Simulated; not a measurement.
YbP:

```
Yb P
1.0
     0.00000    2.77575    2.77575
     2.77575    0.00000    2.77575
     2.77575    2.77575    0.00000
Yb P
1 1
Direct
  0.50000 0.50000 0.50000
  0.00000 0.00000 0.00000
```

Base run:

| Quantity | Value |
| --- | --- |
| Program | unnamed code |
| Functional | PBEsol |
| Potentials or basis | all-electron LAPW, scalar-relativistic |
| Cutoff | 241 eV |
| Density cutoff | 964 eV |
| Basis error allowed | 0.001 eV/atom |
| k mesh | 8 × 8 × 8 |
| Occupations | fermi-dirac, width 0.05 eV |
| Spin | collinear spin, ferromagnetic start |
| Starting moments | [1.0, 0.0] μB |
| Hubbard terms | Yb f U = 8 eV |

Its results: band gap on the k mesh none (metal or under the smearing width); pressure 3.2 GPa; net moment 0.00 μB per cell.

Task: The run is repeated on the same cell with these changes: hubbard terms from Yb f U = 8 eV to Yb f U = 4 eV. What comes out?

Result: Band gap on the k mesh none (metal or under the smearing width); pressure 0.9 GPa; net moment 0.00 μB per cell.

Caveats: the magnetic state may not be the lowest; an open f shell can end in a state above the lowest; U is the effective U less J, on atomic orbitals that reach past the spheres; spin-orbit coupling is left out, which moves the levels of the heavy elements; the program listed the state as in doubt (some runs).

Not every run made on this cell is shown here.

Of two timed runs behind this (inputs of 2 atoms), the shorter took 79 s of wall time and the longer 2.3 min, on 2 threads of Intel Xeon Platinum 8488C (Sapphire Rapids). Launch command: `dft run input.yaml --threads 2 --pin off --max-ram 6144MiB --backend cpu --events-out ev --progress --plain --runs-dir out`. The hosts were shared with other jobs. The program was a development build.
